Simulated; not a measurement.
Ba₂As: vacancy hop by nudged elastic band

Run with:

```bash
dft run input.yaml --threads 4 --pin off --max-ram 8192MiB --backend cpu --events-out ev --progress --plain --runs-dir out
```

Input:

```yaml
crystal:
  lattice:
    - [0.0, 10.297438, -3.0e-07]
    - [10.297438, 0.0, -3.0e-07]
    - [2.57435925, 2.57435925, -8.71167315]
  atoms:
    - { symbol: Ba, position: [0.24990754, -0.0022465, -0.0011212] }
    - { symbol: Ba, position: [-0.00354585, 0.25031561, -0.00235837] }
    - { symbol: Ba, position: [0.16013284, 0.16296579, 0.35063797] }
    - { symbol: Ba, position: [0.3355615, 0.33891933, 0.64800656] }
    - { symbol: As, position: [0.06446221, 0.06571074, 0.72947879] }
    - { symbol: As, position: [0.43225075, 0.43219966, 0.27031923] }
    - { symbol: Ba, position: [0.25180382, 0.49877706, 8.54e-06] }
    - { symbol: Ba, position: [0.00311179, 0.75066458, -0.00033068] }
    - { symbol: Ba, position: [0.16470515, 0.66404867, 0.34670707] }
    - { symbol: Ba, position: [0.33558898, 0.83875479, 0.64806806] }
    - { symbol: As, position: [0.06850355, 0.56856324, 0.73036251] }
    - { symbol: As, position: [0.43512044, 0.93232703, 0.2729824] }
    - { symbol: Ba, position: [0.74905076, 8.318e-05, -0.00025025] }
    - { symbol: Ba, position: [0.50154641, 0.25005362, -0.001869] }
    - { symbol: Ba, position: [0.66214102, 0.16367332, 0.35057087] }
    - { symbol: Ba, position: [0.83769476, 0.33897356, 0.64942224] }
    - { symbol: As, position: [0.57172029, 0.07125135, 0.73046089] }
    - { symbol: As, position: [0.92972008, 0.43164922, 0.27168023] }
    - { symbol: Ba, position: [0.50240566, 0.74751067, 0.00114374] }
    - { symbol: Ba, position: [0.66289113, 0.66255613, 0.35124908] }
    - { symbol: Ba, position: [0.83740468, 0.83787583, 0.65045475] }
    - { symbol: As, position: [0.56577401, 0.56857229, 0.72687851] }
    - { symbol: As, position: [0.93307848, 0.9335069, 0.26854117] }
kpoints:
  mp_grid: { grid: [2, 2, 2] }
magnetization:
  spin_polarized: false
scf:
  occupations: { method: gaussian, width: 0.1 }
hamiltonian:
  pseudopotentials: { kind: paw }
  xc: pbe
basis:
  ecutwfc: 420
neb:
  images: 3
  relax_end_points: true
  climbing: true
  f_tol: 0.05
  max_iterations: 40
  order_check: false
  final_atoms:
    - { symbol: Ba, position: [0.24990754, -0.0022465, -0.0011212] }
    - { symbol: Ba, position: [-0.00354585, 0.25031561, -0.00235837] }
    - { symbol: Ba, position: [0.16013284, 0.16296579, 0.35063797] }
    - { symbol: Ba, position: [0.3355615, 0.33891933, 0.64800656] }
    - { symbol: As, position: [0.06446221, 0.06571074, 0.72947879] }
    - { symbol: As, position: [0.43225075, 0.43219966, 0.27031923] }
    - { symbol: Ba, position: [0.25180382, 0.49877706, 8.54e-06] }
    - { symbol: Ba, position: [0.00311179, 0.75066458, -0.00033068] }
    - { symbol: Ba, position: [0.16470515, 0.66404867, 0.34670707] }
    - { symbol: Ba, position: [0.33558898, 0.83875479, 0.64806806] }
    - { symbol: As, position: [0.06850355, 0.56856324, 0.73036251] }
    - { symbol: As, position: [0.43512044, 0.93232703, 0.2729824] }
    - { symbol: Ba, position: [0.74905076, 8.318e-05, -0.00025025] }
    - { symbol: Ba, position: [0.74936767, 0.50079543, -0.00033229] }
    - { symbol: Ba, position: [0.66214102, 0.16367332, 0.35057087] }
    - { symbol: Ba, position: [0.83769476, 0.33897356, 0.64942224] }
    - { symbol: As, position: [0.57172029, 0.07125135, 0.73046089] }
    - { symbol: As, position: [0.92972008, 0.43164922, 0.27168023] }
    - { symbol: Ba, position: [0.50240566, 0.74751067, 0.00114374] }
    - { symbol: Ba, position: [0.66289113, 0.66255613, 0.35124908] }
    - { symbol: Ba, position: [0.83740468, 0.83787583, 0.65045475] }
    - { symbol: As, position: [0.56577401, 0.56857229, 0.72687851] }
    - { symbol: As, position: [0.93307848, 0.9335069, 0.26854117] }
```

Origin of the cell: a database entry, scaled a little.

The cell is 2×2×1 cells of Ba2As with one Ba taken out; atom 14 (Ba) hops into the empty site, 3.64 Å away before the end points are relaxed. All atoms were shaken by about 0.02 Å first.

Output (shortened):

```
Warning: neb: disabling space-group detection — the band's intermediate images generally break the endpoint symmetry, so no spatial operation reduces the k-mesh or symmetrises the density, ex […]
Pseudopotentials: kind: paw
Pseudopotential: Ba, paw, valence charge 10, recommended cutoff 420 eV (normal), Ba.paw
Pseudopotential: As, paw, valence charge 15, recommended cutoff 420 eV (normal), As.paw
Functional definition: PBE
  exchange = pbe_x(kappa = kappa, mu = beta*pi^2/3)
  correlation = pbe_c(beta = beta)
parallel-image band execution: 2 concurrent image workers
NEB image 0
Crystal: 23 atoms, lattice volume = 923.762 Å³
Basis set: ecut = 420 eV, 18061 PW (Γ), exchange–correlation on 144×144×128 points (8 copies of the dense FFT grid, shifted against one another)
Bands: 162, of which v1, the nominal top of the filled ones, is band 135 counted from 1 (134 counted from 0)
[… 6 lines left out …]
Initial density: superposition of atomic densities (neutral atoms: chi_scale 0, normalization atom), corrected by the library's trained network
Functional: x = pbe(κ = 0.804, μ = 0.219515), c = pbe(β = 0.066725)
SCF iter   1: F=—  HF=-128111.600699 eV  Δρ=1.53e-3  dr2=1.21e-1
SCF iter   2: F=—  HF=-128111.589438 eV  Δρ=1.01e-3  dr2=2.99e-2
SCF iter   3: F=—  HF=-128111.587058 eV  Δρ=6.18e-4  dr2=1.43e-2
[… 4 lines left out …]
SCF iter   8: F=—  HF=-128111.584714 eV  Δρ=8.29e-6  dr2=1.55e-6
SCF iter   9: F=—  HF=-128111.584714 eV  Δρ=3.79e-6  dr2=3.13e-7
SCF iter  10: F=-128111.584714 eV  HF=-128111.584714 eV  Δρ=1.64e-6  dr2=5.28e-8
NEB iter   1: max|band force component| = 3.002e-1 eV/Å  barrier→ = 0.6543 eV  barrier← = 0.6543 eV  CI = image 2  Δτ_max = 0.1344 Å  (54 SCF iters)
NEB iter   2: max|band force component| = 1.727e-1 eV/Å  barrier→ = 0.5302 eV  barrier← = 0.5302 eV  CI = image 2  Δτ_max = 0.0609 Å  (30 SCF iters)
NEB iter   3: max|band force component| = 9.626e-2 eV/Å  barrier→ = 0.4770 eV  barrier← = 0.4770 eV  CI = image 2  Δτ_max = 0.1377 Å  (27 SCF iters)
NEB iter   4: max|band force component| = 8.947e-2 eV/Å  barrier→ = 0.4503 eV  barrier← = 0.4502 eV  CI = image 2  Δτ_max = 0.0526 Å  (30 SCF iters)
NEB iter   5: max|band force component| = 4.804e-2 eV/Å  barrier→ = 0.4361 eV  barrier← = 0.4361 eV  CI = image 2  Δτ_max = 0.0697 Å  (27 SCF iters)
NEB iter   6: max|band force component| = 9.028e-2 eV/Å  barrier→ = 0.4237 eV  barrier← = 0.4236 eV  CI = image 2  Δτ_max = 0.0348 Å  (10 SCF iters)
NEB iter   7: max|band force component| = 7.357e-2 eV/Å  barrier→ = 0.4185 eV  barrier← = 0.4184 eV  CI = image 2  Δτ_max = 0.0348 Å  (26 SCF iters)
NEB iter   8: max|band force component| = 5.350e-2 eV/Å  barrier→ = 0.4138 eV  barrier← = 0.4138 eV  CI = image 2  Δτ_max = 0.0349 Å  (24 SCF iters)
NEB iter   9: max|band force component| = 4.171e-2 eV/Å  barrier→ = 0.4112 eV  barrier← = 0.4111 eV  CI = image 2  Δτ_max = 0.0000 Å  (23 SCF iters)
--- NEB band (5 images, 9 band iterations, 251 SCF iterations, 204 more in tests of the images' electronic states and relaxations of end points) ---
  forward barrier  = 0.411195 eV
  backward barrier = 0.411150 eV
  lagrangian_above_aufbau_ev (what the smearing adds, to first order; not taken off the barriers): saddle image -0.030402 eV, end points -0.015366 and -0.015398 eV
  climbing image's point = of an order that was not read
  energies are F+E_penalty+E_count in eV, relative to image 0
  image     s (Å)  Δ vs image 0  max|band force component| (eV/Å)
      0    0.0000      0.000000                                 —
      1    1.0922      0.121300                          3.749e-2
  *   2    2.1863      0.411195                          1.273e-2
      3    3.2874      0.120604                          4.171e-2
      4    4.3862      0.000045                                 —
```

The converged band:

```csv
image,path over all atoms (Å),ΔF (eV),Ba x,y,z (Å)
0,0.00,0.000,2.87,5.43,0.20
1,1.09,0.121,3.28,5.68,0.03
2,2.19,0.411,4.00,6.30,0.01
3,3.29,0.121,4.62,7.03,-0.02
4,4.39,0.000,4.87,7.42,-0.19
```

Highest image (2), forces in eV/Å:

```xyz
23
Lattice="0.000 10.297 0.000 10.297 0.000 0.000 2.574 2.574 -8.712" Properties=species:S:1:pos:R:3:forces:R:3 pbc="T T T" image=2
Ba    0.227    2.742    0.006    0.000   -0.008   -0.006
Ba    2.768   -0.128   -0.079    0.002   -0.001    0.007
Ba    2.555    2.845   -3.162   -0.004   -0.003    0.002
Ba    5.173    5.346   -5.625   -0.002    0.010    0.005
As    2.581    2.595   -6.403   -0.005   -0.008   -0.002
As    5.381    4.900   -2.473    0.004    0.001   -0.010
Ba    5.088    2.596   -0.034    0.006   -0.007   -0.007
Ba    7.556   -0.226    0.006    0.007    0.000    0.006
Ba    7.794    2.589   -3.142   -0.007    0.006   -0.001
Ba   10.279    5.080   -5.563   -0.006    0.006    0.000
As    7.689    2.552   -6.383    0.003    0.002    0.000
As   10.323    5.181   -2.322   -0.002   -0.003    0.000
Ba    0.129    7.532    0.077    0.001   -0.002   -0.007
Ba    3.999    6.300    0.006   -0.003    0.003    0.000
Ba    2.268    7.867   -3.249    0.002    0.004   -0.002
Ba    4.997   10.613   -5.457   -0.003   -0.002    0.003
As    2.567    7.714   -6.374    0.001    0.000    0.012
As    5.165   10.306   -2.332   -0.001   -0.001   -0.013
Ba    7.704    5.210    0.036    0.007   -0.006    0.008
Ba    7.522    7.706   -3.081   -0.009    0.002   -0.005
Ba   10.034   10.312   -5.542    0.002    0.005   -0.003
As    7.977    7.488   -6.231   -0.002   -0.003    0.009
As   10.280   10.289   -2.302    0.008    0.004    0.003
```

Barrier of this path: 0.41 eV forwards, 0.41 eV backwards, after 9 band iterations.

Caveats: the k mesh is coarse if the cell is a metal; a small cell with a neutral vacancy and no spin, whose shape can make like sites unlike; the cell is held at a rescaled volume, and strain moves barriers; the hop was drawn among near neighbours and need not be the easiest path; few images and a loose tolerance, and neither the top nor the ends were tested for their order; another atom moves far along the path.

Time: 27 min on 4 threads of Arm Neoverse V1, on a shared host, peak memory 5.2 GiB, from the program's own first density.
